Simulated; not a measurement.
# FeO (I4/mmm): further runs

The runs below take FeO through single point, equation of state, with LDA.

All numbers are computed with an electronic-structure code; they aren't measurements. Logs are shortened: lines on timing, memory, paths and dates and some standing lists are left out, and cuts for length are marked.

**1. Starting point**

The structure is tetragonal, space group I4/mmm (No. 139). Conventional cell: a = 3.204 Å, b = 3.204 Å, c = 4.167 Å, α = 90.00°, β = 90.00°, γ = 90.00°. Fe (site symmetry 4/mmm) has 6 O at 2.08 to 2.27 Å as nearest neighbours. O (site symmetry 4/mmm) has 6 Fe at 2.08 to 2.27 Å as nearest neighbours.

The cell comes from a database or a generator and needn't be the stable form of this composition.

**2. Single point, LDA, collinear spin, ferromagnetic start, 10.05 Å³/atom (volume scaled by 0.94)**

Contents of input.yaml:

```yaml
crystal:
  lattice:
    - [-1.5693982481, 1.5693982481, 2.0408621071]
    - [1.5693982481, -1.5693982481, 2.0408621071]
    - [1.5693982481, 1.5693982481, -2.0408621071]
  atoms:
    - { symbol: Fe, position: [0.0, 0.0, 0.0], spin: 3.0 }
    - { symbol: O, position: [0.5, 0.5, 0.0] }
kpoints:
  mp_grid: { grid: [12, 12, 12] }
scf:
  occupations: { method: fermi_dirac, width: 0.05 }
hamiltonian:
  xc: lda
  pseudopotentials: { kind: all_electron, lapw: { basis_error: 0.001 } }
magnetization:
  spin_polarized: true
output:
  forces: true
  stress: true
  eigenvalues: true
```

Potentials or basis: all-electron LAPW, scalar-relativistic.

Started as:

```console
$ dft run input.yaml --threads 2 --pin off --max-ram 6144MiB --backend cpu --events-out ev --progress --plain --runs-dir out
```

The program printed:

```text
Warning: RAYON_NUM_THREADS=2 ignored (pool sized by the plan → 2); use --threads N
LAPW: plane waves up to 10.149 Å⁻¹, error target 1.0e-3 eV per atom; small_component_spin mean_spin; O in spheres of 0.926 Å, 8 of its electrons in bands, Dirac shells []; Fe in spheres of 1.115 Å, 16 of its electrons in bands, Dirac shells [] (how accurate: hamiltonian.pseudopotentials.lapw.basis_error, Limitations)
Engine: dft, x86_64-unknown-linux-gnu
Pseudopotentials: kind: all_electron
Pseudopotential: Fe, LAPW, valence charge 16, lapw/all_electron/scalar/gaussian/Fe, Koelling and Harmon's equation, gaussian nucleus
Pseudopotential: O, LAPW, valence charge 8, lapw/all_electron/scalar/gaussian/O, Koelling and Harmon's equation, gaussian nucleus
Functional definition: SPW92
  exchange = slater_x
  correlation = pw_c
Crystal: 2 atoms, lattice volume = 20.107 Å³
Basis set: ecut = 392.40753058030936 eV, 363 PW (Γ), exchange–correlation at level 2
Bands: 18, of which v1, the nominal top of the filled ones, is band 12 counted from 1 (11 counted from 0)
Symmetry: 16 space group operations
Space group: I4/mmm (ITA 139), of the structure as read, at distance tolerance 2.7e-5 Å
Magnetic group: BNS 139.531 (UNI 1191), of the structure as read, at distance tolerance 2.7e-5 Å
k-points: 163 of 1728
Non-local potential: Fe, projectors of the file, none
Non-local potential: O, projectors of the file, none
Initial density: superposition of atomic densities (chi_scale 0.1, normalization cell, long waves kept (reshape's long-wave potential 0.00 eV rms))
Starting moments: Σ|m| = 3 μB on 1 of 2 sites
Initial wavefunctions: plane waves of lowest kinetic energy (no species holds an atomic orbital)
Functional: x = slater, c = lda
iter 1 solved again at ethr=8.13e-3 eV; its pass at ethr=1.00e-1 eV (dr2=1.95e0 eV) is discarded
SCF iter   1: F=—  HF=-36609.936320 eV  |F-HF|=—  |Δ(HF+E_count)|=         —  Δρ=6.46e-2 (↑6.04e-2 ↓6.46e-2)  dr2=1.95e0  dr2_m=3.30e-1  M=4.000 μB ∫|m|=4.001 μB  β_m=0.30  ethr=8.13e-3  ⟨swp⟩=2.0  Hψ=37715  notcnv=0
Mixer restart at iter 1: flushing history
preconditioner: auto → none  [metal: Δε(μ)=0.005 eV  Ē_g=13.971 eV  σ=0.050 eV  W_gap=0.03  n_scr=8 (ndim 8)  ℏωp=31.0 eV  f_vac=0.000  D(μ)=1.45/eV (n_scr^D=14)  sad-step TF]
SCF iter   2: F=—  HF=-36609.034344 eV  |F-HF|=—  |Δ(HF+E_count)|=   9.02e-1  Δρ=3.68e-2 (↑3.68e-2 ↓3.36e-2)  dr2=4.43e-1  dr2_m=1.46e-1  M=3.994 μB ∫|m|=3.994 μB  β_m=0.47  ethr=8.13e-3  ⟨swp⟩=2.0  Hψ=17372  notcnv=0
SCF iter   3: F=—  HF=-36608.936226 eV  |F-HF|=—  |Δ(HF+E_count)|=   9.81e-2  Δρ=1.84e-2 (↑1.82e-2 ↓1.84e-2)  dr2=2.50e-1  dr2_m=1.68e-2  M=3.997 μB ∫|m|=3.999 μB  β_m=0.49  ethr=1.84e-3  ⟨swp⟩=2.0  Hψ=17554  notcnv=0
iter 4 solved again at ethr=1.42e-5 eV; its pass at ethr=1.04e-3 eV (dr2=3.40e-3 eV) is discarded
SCF iter   4: F=—  HF=-36608.854784 eV  |F-HF|=—  |Δ(HF+E_count)|=         —  Δρ=5.19e-3 (↑3.27e-3 ↓5.19e-3)  dr2=3.40e-3  dr2_m=2.19e-3  M=3.963 μB ∫|m|=3.966 μB  β_m=0.49  ethr=1.42e-5  ⟨swp⟩=2.0  Hψ=28829  notcnv=0
Mixer restart at iter 4: flushing history
the basis was enlarged: its passes take 347.7 KiB over the memory plan, 2 of 2 planned eigensolver slots
SCF iter   5: F=—  HF=-36608.857855 eV  |F-HF|=—  |Δ(HF+E_count)|=   3.07e-3  Δρ=3.37e-3 (↑3.37e-3 ↓1.16e-3)  dr2=5.06e-3  dr2_m=3.11e-4  M=3.972 μB ∫|m|=3.976 μB  β_m=0.46  ethr=1.42e-5  ⟨swp⟩=3.0  Hψ=19104  notcnv=0
SCF iter   6: F=—  HF=-36608.853869 eV  |F-HF|=—  |Δ(HF+E_count)|=   3.99e-3  Δρ=1.65e-3 (↑1.30e-3 ↓1.65e-3)  dr2=1.93e-4  dr2_m=3.26e-4  M=3.966 μB ∫|m|=3.970 μB  β_m=0.58  ethr=1.42e-5  ⟨swp⟩=2.6  Hψ=16270  notcnv=0
SCF iter   7: F=—  HF=-36608.854417 eV  |F-HF|=—  |Δ(HF+E_count)|=   5.47e-4  Δρ=6.39e-4 (↑6.39e-4 ↓6.16e-4)  dr2=3.75e-5  dr2_m=6.00e-5  M=3.966 μB ∫|m|=3.970 μB  β_m=0.70  ethr=8.05e-7  ⟨swp⟩=2.5  Hψ=16308  notcnv=0
SCF iter   8: F=—  HF=-36608.854506 eV  |F-HF|=—  |Δ(HF+E_count)|=   8.94e-5  Δρ=1.75e-4 (↑1.28e-4 ↓1.75e-4)  dr2=7.67e-7  dr2_m=3.69e-6  M=3.965 μB ∫|m|=3.969 μB  β_m=0.60  ethr=1.56e-7  ⟨swp⟩=2.5  Hψ=16228  notcnv=0
SCF iter   9: F=—  HF=-36608.854513 eV  |F-HF|=—  |Δ(HF+E_count)|=   7.07e-6  Δρ=2.25e-5 (↑2.25e-5 ↓9.13e-6)  dr2=7.84e-8  dr2_m=4.06e-8  M=3.965 μB ∫|m|=3.970 μB  β_m=0.68  ethr=3.20e-9  ⟨swp⟩=3.0  Hψ=17760  notcnv=0
SCF iter  10: F=—  HF=-36608.854513 eV  |F-HF|=—  |Δ(HF+E_count)|=   1.26e-8  Δρ=1.02e-5 (↑6.58e-6 ↓1.02e-5)  dr2=5.88e-8  dr2_m=2.24e-9  M=3.965 μB ∫|m|=3.970 μB  β_m=0.84  ethr=3.27e-10  ⟨swp⟩=2.0  Hψ=15832  notcnv=0
SCF iter  11: F=-36608.854513 eV  HF=-36608.854513 eV  |F-HF|=1.51e-9  |Δ(HF+E_count)|=   2.46e-8  Δρ=1.03e-6 (↑9.60e-7 ↓1.03e-6)  dr2=7.26e-10  dr2_m=3.18e-11  M=3.965 μB ∫|m|=3.970 μB  ethr=2.45e-10  ⟨swp⟩=2.0  Hψ=15829  notcnv=0
SCF 1 converged in 11 iterations: F = -36608.854513 eV  dr2 = 7.26e-10
SCF converged after 11 iterations
Magnetization: 3.9651 μB (13.9825 up, 10.0175 down)
Absolute magnetization: 3.9695 μB (∫|ρ↑−ρ↓|)
Spin contamination: 0.0112 ħ² per cell (⟨S²⟩ above its minimum at these occupations)
Per-site moments (μB) at R_I (Å): [(3.520299381028172, 1.1150434507280205), (0.32892494417256346, 0.9258186259607645)]
Free energy (F): -36608.854513 eV
Harris-Foulkes:  -36608.854513 eV  (|F-HF|=1.51e-9)
Internal energy: -36608.840965 eV  (E = F + TS)
E sigma→0 (E₀):  -36608.847739 eV
Entropy (-TS):   -0.013548 eV (-6.774 meV/atom)
Fermi energy:    14.165059 eV
--- Per-component energies (eV) ---
  E_band       = -1248.788636
  E_kinetic    = 37056.704192
  E_xc         = -1681.018637
  E_electrostatic = -71984.526520  (all electrons and nuclei)
  E_smearing   = -0.013548  (= −TS)
  E_closure    = 0.000000  (closes the sum)
  E_atoms      = -36591.452944  (free atoms, spherical and without spin; not in F)
  Σ components = -36608.854513   (vs F -36608.854513, Δ=0.00e0)
  Basis errors (estimates in eV, not in F): energy 4.0e-4 per atom: plane waves 3.6e-4 (2.1e-4 summed), levels above the bands 1.5e-120, relativity 8.5e-9, radial functions 3.8e-5, core shells 1.2e-7; eigenvalues (radial functions only) 6.6e-6; not estimated: angular momenta, meshes, grids; target (lapw.basis_error) 1.0e-3; muffin-tin radii O 0.926 Å, Fe 1.115 Å
--- Forces (eV/Å), atoms counted from 1 ---
  atom   1  Fe    -0.00000000     0.00000000     0.00000000
  atom   2  O     -0.00000000    -0.00000000     0.00000000
  max |Σ_I F_I| component: 2.12e-30 eV/Å
--- Stress (GPa, compression-positive) ---
      -16.304804      -0.000000       0.000000
       -0.000000     -16.304804      -0.000000
        0.000000      -0.000000     -10.674259
  P = ⅓ Tr σ = -14.4280 GPa (-144.280 kbar)
--- Band table (eV; the first three rows and the last of 326) ---
  k-point 0 ↑: bands = ["-489.2163", "-74.7628", "-41.1810", "-41.1701", "-41.1701", "-6.3642", "10.1045", "10.3380", "10.3380", "10.3508", "10.3508", "10.5976", "10.6840", "10.7267", "14.3780", "29.3688", "31.0632", "31.0632"]
  k-point 1 ↑: bands = ["-489.2163", "-74.7623", "-41.1826", "-41.1734", "-41.1709", "-6.2802", "9.0954", "9.7388", "10.0233", "10.2916", "10.6967", "10.7465", "11.0208", "11.5789", "14.9260", "28.3314", "30.2138", "30.7056"]
  k-point 2 ↑: bands = ["-489.2163", "-74.7610", "-41.1868", "-41.1826", "-41.1731", "-6.0545", "7.8548", "9.3699", "9.6827", "10.1319", "10.7695", "11.1829", "11.4027", "12.0711", "16.2962", "27.1384", "28.0417", "29.1015"]
  k-point 162 ↓: bands = ["-488.8877", "-70.8190", "-37.4023", "-37.3997", "-37.3997", "-4.4601", "7.4553", "9.5411", "9.5411", "12.0006", "14.7666", "14.9397", "14.9397", "15.2858", "20.5950", "23.9730", "25.5557", "28.9385"]
```

Run time: 11 s. Hardware: 2 threads of AMD EPYC 9R45 (Zen 5), shared host; peak memory 0.7 GiB.

Results:

```
Free energy            : -36608.8545 eV
Pressure               : -14.4 GPa
Band gap on the k mesh : none (metal or under the smearing width)
Net moment             : 3.97 μB per cell
Absolute moment        : 3.97 μB per cell
Site moments           : Fe +3.52; O +0.33 μB
```

Caveat: a cell with one magnetic atom can't hold antiferromagnetic order, which such compounds often take; semilocal functionals often make such compounds metallic where correlation or magnetic order opens a gap, which also shifts bond lengths.

**3. Single point, LDA, collinear spin, ferromagnetic start, 10.27 Å³/atom (volume scaled by 0.96)**

Edit input.yaml of step 2 so:

```diff
@@ -2,5 +2,5 @@
   lattice:
-    - [-1.5693982481, 1.5693982481, 2.0408621071]
-    - [1.5693982481, -1.5693982481, 2.0408621071]
-    - [1.5693982481, 1.5693982481, -2.0408621071]
+    - [-1.5804507126, 1.5804507126, 2.055234849]
+    - [1.5804507126, -1.5804507126, 2.055234849]
+    - [1.5804507126, 1.5804507126, -2.055234849]
   atoms:
```

Potentials or basis: all-electron LAPW, scalar-relativistic.

Started as:

```console
$ dft run input.yaml --threads 2 --pin off --max-ram 6144MiB --backend cpu --events-out ev --progress --plain --runs-dir out
```

Run time: 11 s. Hardware: 2 threads of AMD EPYC 9R45 (Zen 5), shared host; peak memory 0.68 GiB.

The run converged. Its results:

* Free energy: -36608.8120 eV
* Pressure: -17.4 GPa
* Band gap on the k mesh: none (metal or under the smearing width)
* Net moment: 3.99 μB per cell
* Absolute moment: 3.99 μB per cell
* Site moments: Fe +3.54; O +0.33 μB

Caveat: a cell with one magnetic atom can't hold antiferromagnetic order, which such compounds often take; semilocal functionals often make such compounds metallic where correlation or magnetic order opens a gap, which also shifts bond lengths.

**4. Single point, LDA, collinear spin, ferromagnetic start, 10.48 Å³/atom (volume scaled by 0.98)**

Edit input.yaml of step 3 so:

```diff
@@ -2,5 +2,5 @@
   lattice:
-    - [-1.5804507126, 1.5804507126, 2.055234849]
-    - [1.5804507126, -1.5804507126, 2.055234849]
-    - [1.5804507126, 1.5804507126, -2.055234849]
+    - [-1.5913507171, 1.5913507171, 2.0694093304]
+    - [1.5913507171, -1.5913507171, 2.0694093304]
+    - [1.5913507171, 1.5913507171, -2.0694093304]
   atoms:
```

Started as:

```console
$ dft run input.yaml --threads 2 --pin off --max-ram 6144MiB --backend cpu --events-out ev --progress --plain --runs-dir out
```

Run time: 11 s. Hardware: 2 threads of AMD EPYC 9R45 (Zen 5), shared host; peak memory 0.68 GiB.

It converged, with:

```
Free energy            : -36608.7620 eV
Pressure               : -20.1 GPa
Band gap on the k mesh : none (metal or under the smearing width)
Net moment             : 4.00 μB per cell
Absolute moment        : 4.00 μB per cell
Site moments           : Fe +3.56; O +0.33 μB
```

Caveat: a cell with one magnetic atom can't hold antiferromagnetic order, which such compounds often take; semilocal functionals often make such compounds metallic where correlation or magnetic order opens a gap, which also shifts bond lengths.

**5. Single point, LDA, collinear spin, ferromagnetic start, 10.70 Å³/atom**

Edit input.yaml of step 4 so:

```diff
@@ -2,5 +2,5 @@
   lattice:
-    - [-1.5913507171, 1.5913507171, 2.0694093304]
-    - [1.5913507171, -1.5913507171, 2.0694093304]
-    - [1.5913507171, 1.5913507171, -2.0694093304]
+    - [-1.602103413, 1.602103413, 2.08339225]
+    - [1.602103413, -1.602103413, 2.08339225]
+    - [1.602103413, 1.602103413, -2.08339225]
   atoms:
```

Started as:

```console
$ dft run input.yaml --threads 2 --pin off --max-ram 6144MiB --backend cpu --events-out ev --progress --plain --runs-dir out
```

Wall time 9.8 s (2 threads of AMD EPYC 9R45 (Zen 5), shared host); peak memory 0.68 GiB.

Results (log left out):

- Free energy: -36608.7052 eV
- Pressure: -22.5 GPa
- Band gap on the k mesh: none (metal or under the smearing width)
- Net moment: 4.00 μB per cell
- Absolute moment: 4.00 μB per cell
- Site moments: Fe +3.56; O +0.33 μB

Caveat: a cell with one magnetic atom can't hold antiferromagnetic order, which such compounds often take; semilocal functionals often make such compounds metallic where correlation or magnetic order opens a gap, which also shifts bond lengths.

**6. Single point, LDA, collinear spin, ferromagnetic start, 10.91 Å³/atom (volume scaled by 1.02)**

Edit input.yaml of step 5 so:

```diff
@@ -2,5 +2,5 @@
   lattice:
-    - [-1.602103413, 1.602103413, 2.08339225]
-    - [1.602103413, -1.602103413, 2.08339225]
-    - [1.602103413, 1.602103413, -2.08339225]
+    - [-1.6127136786, 1.6127136786, 2.0971899518]
+    - [1.6127136786, -1.6127136786, 2.0971899518]
+    - [1.6127136786, 1.6127136786, -2.0971899518]
   atoms:
```

Potentials or basis: all-electron LAPW, scalar-relativistic.

Started as:

```console
$ dft run input.yaml --threads 2 --pin off --max-ram 6144MiB --backend cpu --events-out ev --progress --plain --runs-dir out
```

Run time: 9.8 s. Hardware: 2 threads of AMD EPYC 9R45 (Zen 5), shared host; peak memory 0.68 GiB.

Results (log left out):

* Free energy: -36608.6421 eV
* Pressure: -24.7 GPa
* Band gap on the k mesh: none (metal or under the smearing width)
* Net moment: 4.00 μB per cell
* Absolute moment: 4.01 μB per cell
* Site moments: Fe +3.57; O +0.32 μB

Caveat: a cell with one magnetic atom can't hold antiferromagnetic order, which such compounds often take; semilocal functionals often make such compounds metallic where correlation or magnetic order opens a gap, which also shifts bond lengths.

**7. Single point, LDA, collinear spin, ferromagnetic start, 11.12 Å³/atom (volume scaled by 1.04)**

Edit input.yaml of step 6 so:

```diff
@@ -2,5 +2,5 @@
   lattice:
-    - [-1.6127136786, 1.6127136786, 2.0971899518]
-    - [1.6127136786, -1.6127136786, 2.0971899518]
-    - [1.6127136786, 1.6127136786, -2.0971899518]
+    - [-1.6231861388, 1.6231861388, 2.1108084499]
+    - [1.6231861388, -1.6231861388, 2.1108084499]
+    - [1.6231861388, 1.6231861388, -2.1108084499]
   atoms:
```

Started as:

```console
$ dft run input.yaml --threads 2 --pin off --max-ram 6144MiB --backend cpu --events-out ev --progress --plain --runs-dir out
```

Wall time 9.9 s (2 threads of AMD EPYC 9R45 (Zen 5), shared host); peak memory 0.67 GiB.

Results (log left out):

```
Free energy            : -36608.5737 eV
Pressure               : -26.6 GPa
Band gap on the k mesh : none (metal or under the smearing width)
Net moment             : 4.00 μB per cell
Absolute moment        : 4.01 μB per cell
Site moments           : Fe +3.58; O +0.32 μB
```

Caveat: a cell with one magnetic atom can't hold antiferromagnetic order, which such compounds often take; semilocal functionals often make such compounds metallic where correlation or magnetic order opens a gap, which also shifts bond lengths.

**8. Single point, LDA, collinear spin, ferromagnetic start, 11.34 Å³/atom (volume scaled by 1.06)**

Edit input.yaml of step 7 so:

```diff
@@ -2,5 +2,5 @@
   lattice:
-    - [-1.6231861388, 1.6231861388, 2.1108084499]
-    - [1.6231861388, -1.6231861388, 2.1108084499]
-    - [1.6231861388, 1.6231861388, -2.1108084499]
+    - [-1.6335251827, 1.6335251827, 2.1242534522]
+    - [1.6335251827, -1.6335251827, 2.1242534522]
+    - [1.6335251827, 1.6335251827, -2.1242534522]
   atoms:
```

Started as:

```console
$ dft run input.yaml --threads 2 --pin off --max-ram 6144MiB --backend cpu --events-out ev --progress --plain --runs-dir out
```

Run time: 10 s. Hardware: 2 threads of AMD EPYC 9R45 (Zen 5), shared host; peak memory 0.68 GiB.

The run converged. Its results:

```yaml
Free_energy: -36608.5004 eV
Pressure: -28.2 GPa
Band_gap_on_the_k_mesh: none (metal or under the smearing width)
Net_moment: 4.00 μB per cell
Absolute_moment: 4.01 μB per cell
Site_moments: Fe +3.59; O +0.32 μB
```

Caveat: a cell with one magnetic atom can't hold antiferromagnetic order, which such compounds often take; semilocal functionals often make such compounds metallic where correlation or magnetic order opens a gap, which also shifts bond lengths.

**9. Equation of state, LDA, collinear spin, ferromagnetic start**

Potentials or basis: all-electron LAPW, scalar-relativistic.

This step only gathers the single runs of the series.

Results:

| Quantity | Value |
| --- | --- |
| Equilibrium volume | 9.28 Å³/atom (rough: see the caveat) |
| Bulk modulus at fixed shape and positions | 209 GPa (rough) |

Energy against volume, from the lowest point:
```
volume (Å³/atom)  energy (meV/atom)
          10.053               0.00
          10.267              21.24
          10.481              46.24
          10.695              74.67
          10.909             106.18
          11.123             140.42
          11.337             177.04
```

Caveat: the minimum lies near or beyond the end of the volumes run; the cell was scaled at fixed shape and fractional positions, which overstates the stiffness of a crystal with free parameters, most of all of layers and chains.
